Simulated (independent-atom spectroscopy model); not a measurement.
## AlMo₄S₈: electron backscattering and penetration

Material: AlMo₄S₈, density 4.829 g/cm³ (from a cell in the Crystallography Open Database). Monte Carlo simulation with 6000 electron tracks, free-atom Dirac elastic cross sections and the Joy-Luo stopping power; no straggling, secondaries or channelling.

Beam tilt 45° from the normal.

```tsv
beam (keV)	backscatter coefficient	mean exit energy / beam energy	depth holding 99 % of tracks (nm)	median deposition depth (nm)	radius holding 90 % of exits (nm)
5	0.40	0.72	180	50	110
20	0.41	0.74	1800	500	1100
25	0.40	0.74	2600	740	1600
```

Run: 1.5 s of CPU time on 1 thread of Intel(R) Xeon(R) Processor @ 2.60GHz (shared host), peak memory 0.87 GiB.
